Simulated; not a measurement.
The system is CaF2.

```xyz
3
Lattice="3.7496 0.0000 0.0000 0.0000 3.7496 0.0000 0.0000 0.0000 3.0229" Properties=species:S:1:pos:R:3 pbc="T T T"
Ca    0.0000    0.0000    1.5114
F     1.8748    0.0000    0.0000
F     0.0000    1.8748    0.0000
```

The cell comes from a database or a generator and needn't be the stable form of this composition.

Base run:

| Property | Result |
| --- | --- |
| Program | unnamed code |
| Functional | PBE0 |
| Potentials or basis | built-in PAW |
| Cutoff | 420 eV (not typed: the program's choice for these potentials) |
| k mesh | 4 × 4 × 5 |
| Occupations | fermi-dirac, width 0.05 eV |
| Spin | no spin polarisation |

Its results: band gap on the k mesh 8.27 eV, indirect (least direct gap 8.84 eV); pressure -2.2 GPa.

Question: The run is repeated on the same cell with these changes: functional from PBE0 to B3LYP. What comes out?

Answer: Band gap on the k mesh 7.69 eV, indirect (least direct gap 8.26 eV); pressure -0.8 GPa.

Caveats: the PAW data sets come from PBE, with cores solved anew for the run's functional, which leaves a small shift of forces and pressure; the thresholds are loose for stress.

Wall-clock times with 3 atoms in the input: B3LYP band structure, 20 s; PBE0 band structure, 22 s. They ran on one NVIDIA H100 GPU, with 2 threads of AMD EPYC 7R13 (Zen 3). Each time covers all that its run computed. The hosts were shared, so the times are rough. The program was a development build.
